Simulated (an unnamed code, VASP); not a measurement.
Two plane-wave programs on AlGaN2

```
Al Ga N
1.0
     3.10491    0.00000    0.00000
     0.00000    3.10491    0.00000
     0.00000    0.00000    4.55490
Al Ga N
1 1 2
Direct
  0.50000 0.50000 0.50000
  0.00000 0.00000 0.00000
  0.50000 0.00000 0.73888
  0.00000 0.50000 0.26112
```

Change from the starting cell: biaxial strain in the a-b plane, c and atoms relaxed: -2.0 %.

Alike in both runs: functional PBE; k mesh 8 × 8 × 6; occupations gaussian, width 0.02 eV; no spin polarisation.

The unnamed code relaxed the structure, and its values are those at the end. VASP's run is a single point on that final structure, the one shown.

|  | VASP | unnamed code |
| --- | --- | --- |
| version | VASP 6.6.1 | unnamed code |
| potentials or method | VASP PAW PBE potentials, release 64 (Al, Ga_d, N) | scalar-relativistic, plane waves, PAW |
| plane-wave cutoff (eV) | 520 | 420 |
| valence electrons in the cell | 26 | 26 |

```csv
,VASP,unnamed code,unnamed code less VASP
gap on the k mesh at the Fermi level (eV),2.73,2.73,-0.008
least direct gap on the mesh (eV),2.73,2.73,-0.008
pressure (GPa),3.7,3.8,+0.06
rms of the force components (eV/Å),0.009,0.000,-0.0090
```

The functional is the same, so the differences come from potentials, cutoffs and numerics.

A k mesh can miss the band edges.

Time and hardware:

- unnamed code: 26 s of wall time on 1 thread of an Arm Neoverse V2, started by `dft run input.yaml --threads 1 --pin off --max-ram 2560MiB --backend cpu --events-out ev --progress --plain --runs-dir out`.

Each time is that of a single run on a host shared with other jobs, which can slow it. The unnamed code's time covers its whole relaxation, of 6 steps. The unnamed code was a development build.
